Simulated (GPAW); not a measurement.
# NiO2 (C2/m) in GPAW: further runs, part 2 of 2

GPAW 26.7.0. Earlier steps stand in the parts before.

## 3. Single point, LDA, collinear spin, ferromagnetic start

run.py

```python
from ase import Atoms
from ase.dft.bandgap import bandgap
from ase.io import write
from ase.units import GPa
from gpaw import GPAW, PW

atoms = Atoms(['Ni', 'O', 'O'],
              cell=[[2.4377, -1.40705, 0.0],
                    [2.4377, 1.40705, 0.0],
                    [-1.6073222799, 0.0, 4.5253057372]],
              scaled_positions=[[0.0, 0.0, 0.0],
                                [0.262, 0.262, 0.769],
                                [0.738, 0.738, 0.231]],
              pbc=True)
atoms.set_initial_magnetic_moments([2.0, 0.0, 0.0])

calc = GPAW(mode=PW(600),
            xc='LDA',
            kpts={'size': (9, 9, 5), 'gamma': True},
            occupations={'name': 'fermi-dirac', 'width': 0.05},
            nbands=26,
            maxiter=120,
            txt='gpaw.txt')
atoms.calc = calc
energy = atoms.get_potential_energy()
forces = atoms.get_forces()
stress = atoms.get_stress()
calc.write('gs.gpw')
write('result.traj', atoms)
print(f'Energy: {energy:.6f} eV')
print('Forces (eV/A):')
print(forces.round(4))
print('Stress (GPa):', (stress / GPa).round(3))
print('Moments:', calc.get_magnetic_moments().round(3))
print('Fermi level:', round(calc.get_fermi_level(), 4), 'eV')
print(f'Gap: {bandgap(calc)[0]:.4f} eV, direct: {bandgap(calc, direct=True)[0]:.4f} eV')
```

Potentials or basis: the program's PAW data sets (release 1.2.1) made for this functional, pw.

Command:

```console
OMP_NUM_THREADS=1 python run.py
```

gpaw.txt:

```text
__  _  _
 | _ |_)|_||  |
 |__||  | ||/\| - 26.7.0

Input parameters:
  mode=PW(ecut=600.0),
  kpts=MonkhorstPack(size=(9, 9, 5), gamma=True),
  maxiter=120,
  nbands=26,
  occupations=Occupations(name='fermi-dirac', width=0.05),
  xc=XC(name='LDA')

Diagonalizing LCAO Hamiltonian
Converting LCAO to pw mode

       O

               O

       Ni

Atoms  # Å, Bohr magnetons
|   | symbol |        x |         y |        z |    initial magnetic moments |
|---|--------|----------|-----------|----------|-----------------------------|
| 0 |     Ni | 0.000000 |  0.000000 | 0.000000 | ( 0.0000,  0.0000,  2.0000) |
| 1 |      O | 0.041324 | -0.000000 | 3.479960 | ( 0.0000,  0.0000,  0.0000) |
| 2 |      O | 3.226754 |  0.000000 | 1.045346 | ( 0.0000,  0.0000,  0.0000) |

Unit cell  # Å
| periodic |         x |         y |        z |  lengths |     angles |
|----------|-----------|-----------|----------|----------|------------|
|      yes |  2.437700 | -1.407050 | 0.000000 | 2.814635 | 106.850594 |
|      yes |  2.437700 |  1.407050 | 0.000000 | 2.814635 | 106.850594 |
|      yes | -1.607322 |  0.000000 | 4.525306 | 4.802278 |  59.987422 |

Number of symmetries: 4
Symmetry operations  # r_c * U_cc + t_c -> r_c
|   | kind |            matrix            |
|---|------|------------------------------|
| 0 |  E   |  1, 0, 0,  0, 1, 0,  0, 0, 1 |
| 1 |  σ   |  0, 1, 0,  1, 0, 0,  0, 0, 1 |
| 2 |  C2  |  0,-1, 0, -1, 0, 0,  0, 0,-1 |
| 3 |  i   | -1, 0, 0,  0,-1, 0,  0, 0,-1 |

BZ-sampling:
  Number of BZ points: 405
  Number of IBZ points: 115

  Monkhorst-Pack size: [9, 9, 5]
  Monkhorst-Pack shift: [0, 0, 0]

K-points  # in reciprocal-cell coordinates
|     |                                coordinates |     weight |
|-----|--------------------------------------------|------------|
|   0 | (  0.00000000,   0.00000000,   0.00000000) | 0.00246914 |
|   1 | (  0.00000000,   0.00000000,   0.20000000) | 0.00493827 |
|   2 | (  0.00000000,   0.00000000,   0.40000000) | 0.00493827 |
|   3 | (  0.11111111,  -0.11111111,   0.00000000) | 0.00493827 |
|   4 | (  0.11111111,  -0.11111111,   0.20000000) | 0.00987654 |
|   5 | (  0.11111111,  -0.11111111,   0.40000000) | 0.00987654 |
|   6 | (  0.11111111,   0.00000000,  -0.40000000) | 0.00987654 |
|   7 | (  0.11111111,   0.00000000,  -0.20000000) | 0.00987654 |
|   8 | (  0.11111111,   0.00000000,   0.00000000) | 0.00987654 |
|   9 | (  0.11111111,   0.00000000,   0.20000000) | 0.00987654 |
| ... |                                            |            |
| 114 | (  0.44444444,   0.44444444,   0.40000000) | 0.00493827 |

Plane wave coefficients: 1057
Cutoff: 600.0 eV

Spin-components: 2 (collinear spins)
Bands:           26
Projectors:      16
Spin-degeneracy: 1
Datatype:        complex128

Parallelization:
  kpt:    1
  domain: 1
  band:   1

Density:
  Valence electrons: 28.0
  Components: 2
  Grid points: [16 16 28]
  Charge: 0.0  # |e|

Potential:
  Grid points: [16 16 28]

species:
  Ni:
    name:    Nickel
    Z:       28.0
    valence: 16
    core:    12
    charge:  0.0  # [|e|]
    compensation charges:
      type: gauss
      rc: 0.36  # [Å]
      lmax: 2
    cutoffs:
      filter: 2.14  # [Å]
      core: 1.98  # [Å]
    projectors
    | kind |    occ | energy [eV] | rcut [Å] |
    |------|--------|-------------|----------|
    |   4s |  2.000 |      -5.858 |    1.164 |
    |   3p |  6.000 |     -71.266 |    1.207 |
    |   4p |  0.000 |      -1.338 |    1.207 |
    |   3d |  8.000 |      -9.141 |    1.138 |
    |    s |        |      21.353 |    1.164 |
    |    d |        |      18.071 |    1.138 |

    Using partial waves for Ni as LCAO basis

  O:
    name:    Oxygen
    Z:       8.0
    valence: 6
    core:    2
    charge:  0.0  # [|e|]
    compensation charges:
      type: gauss
      rc: 0.21  # [Å]
      lmax: 2
    cutoffs:
      filter: 1.17  # [Å]
      core: 0.83  # [Å]
    projectors
    | kind |    occ | energy [eV] | rcut [Å] |
    |------|--------|-------------|----------|
    |   2s |  2.000 |     -23.752 |    0.688 |
    |   2p |  4.000 |      -9.195 |    0.598 |
    |    s |        |       3.459 |    0.688 |
    |    p |        |      18.016 |    0.598 |
    |    d |        |       0.000 |    0.619 |

    Using partial waves for O as LCAO basis

Reference energy: -45356.412007  # eV

eigensolver:
  PPCG
  Converge bands: occupied
  niter=2

density mixing:
  MSR1-Mixer
  Pratt-step length: 0.05
  Maximum mixing coefficient: 0.75
  Old densities: 10
  SVD Regularization: 0.005
  Good broyden scale: 1.0
  Trust region scale: 1.0
  Backstep threshold: 4.0
  History deletion threshold: 6.0
  Fourier metric: weight=20.0, sigma=0.015

occupation numbers:
  Fermi-Dirac:
    width: 0.0500  # eV

poisson solver:
  ecut: 4800.0  # eV

xc functional:
  name: None

convergence criteria:
- Maximum [total energy] change in last 3 cyles: 0.0005 eV / valence electron
- Maximum integral of absolute [dens]ity change: 0.0001 electrons / valence electron
- Maximum integral of absolute [eigenst]ate change: 4e-08 eV^2 / valence electron
maximum number of iterations: 120

SCF iterations
|iter     | |      energy | eigst |  dens |  magmom |
|---------|-|-------------|-------|-------|---------|
|iter:   1| |  -22.467409 | +0.08 |       |  +2.0004|
|iter:   2| |  -21.787604 | -2.14 | -0.84 |  +1.9171|
|iter:   3| |  -21.671508 | -2.42 | -0.92 |  +1.2095|
|iter:   4| |  -21.873996 | -2.88 | -1.19 |  +0.2991|
|iter:   5| |  -21.900870 | -3.26 | -1.56 |  -0.0879|
|iter:   6| |  -21.897287 | -4.19 | -1.84 |  -0.0627|
|iter:   7| |  -21.902270c| -4.65 | -2.18 |  -0.0321|
|iter:   8| |  -21.902657c| -5.11 | -2.77 |  -0.0006|
|iter:   9| |  -21.902668c| -6.60 | -3.26 |  +0.0016|
|iter:  10| |  -21.902668c| -7.83c| -3.83 |  +0.0005|
|iter:  11| |  -21.902669c| -7.94c| -4.39c|  +0.0001|

Converged in 11 steps
Energy contributions relative to reference atoms: (reference = -45356.412007)

Energy contributions:
  Kinetic:           5.241283
  Coulomb:          -7.782125
  Zero:              0.248892
  External:          0.000000
  Xc:              -19.610706
  Entropy:          -0.000024
  Spinorbit:         0.000000
  ----------------------------
  Free energy:     -21.902680
  Extrapolated:    -21.902669

dipole moment: (-6.880253, 0.000000, -9.527083)  # |e|*Ang

Total magnetic moment: (0.000000, 0.000000, 0.000086)

Local magnetic moments
|        x |        y |         z |
|----------|----------|-----------|
| 0.000000 | 0.000000 | -0.000004 |  # Ni   0
| 0.000000 | 0.000000 |  0.000005 |  # O    1
| 0.000000 | 0.000000 |  0.000005 |  # O    2

Fermi level: 3.261
Eigenvalues  # (at kpt = [0.000, 0.000, 0.000])
| band index |      eig [eV] | occ [0-1] |      eig [eV] | occ [0-1] |
|------------|---------------|-----------|---------------|-----------|
|          0 |       -61.163 |     1.000 |       -61.163 |     1.000 |
|        ... |               |           |               |           |
|          6 |        -1.952 |     1.000 |        -1.952 |     1.000 |
|          7 |        -1.869 |     1.000 |        -1.869 |     1.000 |
|          8 |         0.945 |     1.000 |         0.945 |     1.000 |
|          9 |         0.986 |     1.000 |         0.986 |     1.000 |
|         10 |         1.956 |     1.000 |         1.956 |     1.000 |
|         11 |         2.026 |     1.000 |         2.026 |     1.000 |
|         12 |         2.279 |     1.000 |         2.279 |     1.000 |
|         13 |         2.365 |     1.000 |         2.365 |     1.000 |
|         14 |         4.679 |     0.000 |         4.679 |     0.000 |
|         15 |         4.794 |     0.000 |         4.793 |     0.000 |
|         16 |         9.929 |     0.000 |         9.929 |     0.000 |
|         17 |        13.456 |     0.000 |        13.456 |     0.000 |
|         18 |        17.903 |     0.000 |        17.903 |     0.000 |
|         19 |        21.871 |     0.000 |        21.871 |     0.000 |
|         20 |        22.041 |     0.000 |        22.041 |     0.000 |
|         21 |        25.974 |     0.000 |        25.974 |     0.000 |
|        ... |               |           |               |           |
|         25 |        29.021 |     0.000 |        29.021 |     0.000 |

Gap: 0.772 eV
Transition (v -> c):
  (s=1, k=33, n=13, [0.22, 0.11, 0.40]) -> (s=1, k=34, n=14, [0.22, 0.22, -0.40])
Direct/indirect transitions are different
Direct gap: 0.824 eV
Transition at: (s=1, k=34, n=13, [0.22, 0.22, -0.40])

Forces  # eV/Ang
|        x |       y |        z |
|----------|---------|----------|
|  0.00000 | 0.00000 |  0.00000 |  # Ni   0
| -0.19858 | 0.00000 |  2.31884 |  # O    1
|  0.19858 | 0.00000 | -2.31884 |  # O    2

Stress tensor  # eV/Ang^3
|         x |         y |         z |
|-----------|-----------|-----------|
|  0.165873 |  0.000000 | -0.012856 |
|  0.000000 |  0.160435 | -0.000000 |
| -0.012856 | -0.000000 |  0.200749 |

# Writing to gs.gpw (mode='')
```

What came out:

* Free energy: -21.9027 eV
* Pressure: -28.1 GPa
* Largest force: 2.327 eV/Å
* Band gap on the k mesh: 0.77 eV, indirect (least direct gap 0.82 eV)
* Net moment: 0.00 μB per cell

Forces on the atoms (eV/Å):
```
Ni   0.000  0.000  0.000
O   -0.199  0.000  2.319
O    0.199  0.000 -2.319
```

Stress tensor (GPa, compression positive):
```
-26.58   0.00   2.06
  0.00 -25.70   0.00
  2.06   0.00 -32.16
```

Levels at points of the mesh, in eV from the valence-band top:
Spin up:
| k point | band 11 | band 12 | band 13 | band 14 | band 15 | band 16 | band 17 | band 18 |
| --- | --- | --- | --- | --- | --- | --- | --- | --- |
| (0.00, 0.00, 0.00) | -0.89 | -0.82 | -0.57 | -0.48 | 1.83 | 1.94 | 7.08 | 10.61 |
Spin down:
| k point | band 12 | band 13 | band 14 | band 15 | band 16 | band 17 |
| --- | --- | --- | --- | --- | --- | --- |
| (0.00, 0.00, 0.00) | -0.82 | -0.57 | -0.48 | 1.83 | 1.94 | 7.08 |

Caveat: the cutoff is short for stress and forces, so pressures can be off by a GPa or more; the starting moments collapsed, and a magnetic state may lie lower; the stock nickel data set gives pressures a few GPa off other programs; the pressure on the cell as given is tens of GPa; an odd mesh through Γ misses points on the zone boundary, where band edges often lie.
